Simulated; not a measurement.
**NMR crystallography of Cu2O with Be replacing Cu: given against relaxed positions**

Start: a supercell of Cu2O (cuprite type, Pn-3m) built from an entry of the Crystallography Open Database (COD) (the entry's cell lengths or inner coordinates differ somewhat from later room-temperature determinations), with all atoms left at the host's positions.

Space group R-3m:H (No. 166); a = 12.0491, c = 7.3785 Å, γ = 120.00°.

```csv
site,Wyckoff,site symmetry,x,y,z
Be,3a,-3m,0.0000,0.0000,0.0000
Cu2,9e,.2/m,0.6667,0.8333,0.3333
Cu5,18h,.m,0.9167,0.0833,0.3333
Cu6,18f,.2,0.2500,0.2500,0.0000
O17,6c,3m,0.0000,0.0000,0.7500
O18,18h,.m,0.6667,0.8333,0.0833
```

One atom of each set is listed; the run and its k-mesh use a cell of 24 atoms with edges of 7.38, 7.38, 7.38 Å.

The numbers come from a DFT calculation (PBE, plane waves and PAW, scalar-relativistic, 420 eV cutoff, Γ-centred 3×3×3 k-points, Fermi–Dirac smearing 0.01 eV, cell charge +1).

The largest force at the start is 3.0 eV/Å. Relaxing the ions at fixed cell moves them by 0.350 Å at most (atom 17, O) and 0.138 Å rms. End positions:

Be (0.0000, 0.0000, 0.0000)
Cu2 (0.6667, 0.8333, 0.3333)
Cu5 (0.9177, 0.0823, 0.3121)
Cu6 (0.2567, 0.2567, 0.0000)
O17 (0.0000, 0.0000, 0.7974)
O18 (0.6611, 0.8306, 0.0812)

```json
{"site": "Be", "moved (Å)": "0.000", "first shell before": "2 O at 1.84 Å, angle 180°", "first shell after": "2 O at 1.49 Å, angle 180°", "V_zz before (10²¹ V/m²)": "-0.97", "η before": "0.00"}
{"site": "Cu2", "moved (Å)": "0.000", "first shell before": "2 O at 1.84 Å, angle 180°", "first shell after": "2 O at 1.86 Å, angle 180°", "V_zz before (10²¹ V/m²)": "-5.19", "η before": "0.01"}
{"site": "Cu5", "moved (Å)": "0.158", "first shell before": "2 O at 1.84 Å, angle 180°", "first shell after": "2 O at 1.86–1.90 Å, angle 179°", "V_zz before (10²¹ V/m²)": "-5.11", "η before": "0.18"}
{"site": "Cu6", "moved (Å)": "0.080", "first shell before": "2 O at 1.84 Å, angle 180°", "first shell after": "2 O at 1.87 Å, angle 178°", "V_zz before (10²¹ V/m²)": "-4.73", "η before": "0.76"}
{"site": "O17", "moved (Å)": "0.350", "first shell before": "1 Be at 1.84 Å, 3 Cu at 1.84 Å", "first shell after": "1 Be at 1.49 Å, 3 Cu at 1.90 Å", "V_zz before (10²¹ V/m²)": "0.61", "η before": "0.00"}
{"site": "O18", "moved (Å)": "0.060", "first shell before": "4 Cu at 1.84 Å", "first shell after": "4 Cu at 1.86–1.87 Å", "V_zz before (10²¹ V/m²)": "0.75", "η before": "0.18"}
```

Question: What are V_zz and η after the relaxation?

Answer: 

| site | V_zz after | η after | change of V_zz |
| --- | --- | --- | --- |
| Be | -1.66 | 0.00 | -0.69 |
| Cu2 | -4.54 | 0.17 | +0.65 |
| Cu5 | -3.91 | 0.32 | +1.20 |
| Cu6 | -4.31 | 0.36 | +0.42 |
| O17 | -0.82 | 0.00 | -1.43 |
| O18 | 0.54 | 0.92 | – |

The largest change of V_zz along a kept axis is on O17, from 0.61 to -0.82. In per cent, |V_zz| changes by +71 on Be, -23 to -9 on Cu (all sites that start above 0.5, bar those whose gradient vanishes or changes sign or whose main axis turns by over 40°). Where |V_zz| stays above 0.1 and the axes keep their order, η moves most on Cu6, from 0.76 to 0.36. V_zz changes sign on O17 (same axis). On O18 the largest principal value lies along another axis in the second run, so the two V_zz can't be compared directly.

The defect repeats with the cell of 24 atoms, so it feels its images: sites between two images don't show the values beside a lone defect, and zeros or small values of η there can come from the images' arrangement. Cu carries a gradient in the pure host already, so the values there aren't the defect's effect alone. A uniform background compensates the cell's charge. Semilocal functionals underestimate gradients at Cu(I) with two or three neighbours, in Cu₂O by a fifth to nearly a half.
Before: With a gap of 0.4 eV on this mesh, small gradients can still move by 0.1 × 10²¹ V/m² or more as the k-mesh gets denser. The neighbours have not yet relaxed around the defect (largest force 3.0 eV/Å), so a real crystal will differ.
After: The relaxation keeps the site symmetry -3m of the start, so the impurity can't leave its site, and an angle of 180° at it is imposed, not found; a start off the site could end lower. With a gap of 0.5 eV on this mesh, small gradients can still move by 0.1 × 10²¹ V/m² or more as the k-mesh gets denser.

Timing: of two timed runs behind this (inputs of 24 atoms), the shorter needed 55 s of wall time and the longer 3.4 min, on one thread of Arm Neoverse V1. Launch command: `dft run input.yaml --threads 1 --pin off --max-ram 3072MiB --backend cpu --events-out ev --progress --plain --runs-dir out`. The machines were shared, and the program was a development build.
